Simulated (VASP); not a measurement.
A run of VASP 6.6.1 is set up as follows.

INCAR

```
  PREC = Accurate
  ENCUT = 520
  EDIFF = 1E-7
  ISMEAR = -1
  SIGMA = 0.05
  LREAL = False
  LASPH = True
  NELM = 60
  ALGO = Normal
  ISIF = 2
  LWAVE = False
  LCHARG = False
  GGA = PS
  NBANDS = 13
```

Contents of KPOINTS:

```
regular mesh
0
Gamma
  9 6 5
```

POSCAR

```
Mg3Si
1.0
    3.1272510000      0.0000000000      0.0000000000
    0.0000000000      4.9351920000      0.0000000000
    0.0000000000      0.0000000000      5.1963370000
Si Mg
1 3
Direct
    0.5035710000     -0.0086240000      0.1565440000
    0.5006690000      0.5024860000      0.8293300000
   -0.0016810000      0.5037700000      0.3265720000
    0.0066000000     -0.0028630000      0.6745470000
```

Potentials or basis: VASP PAW PBE potentials, release 64 (Si, Mg).

The run is started by

```console
$ cat potpaw_PBE.64/Si/POTCAR potpaw_PBE.64/Mg/POTCAR > POTCAR
$ mpirun -np 1 vasp_std > vasp.out
```

**Question.** Estimate the pressure.

**Answer.** -1.1 GPa.

**Question.** Predict the band gap on the k mesh.

**Answer.** None (metal or under the smearing width).

**Question.** Predict the largest force.

**Answer.** 0.254 eV/Å.

Stress tensor (GPa, compression positive):
```
-1.36 -0.01  0.05
-0.01 -1.31  0.07
 0.05  0.07 -0.58
```

Caveat: the PAW data sets were made with another functional, which shifts forces and pressure a little.

The PBEsol single point behind this (4 atoms in its input) needed 2 min of wall time on one MPI rank of Intel Xeon Platinum 8488C (Sapphire Rapids). The host was shared with other jobs.
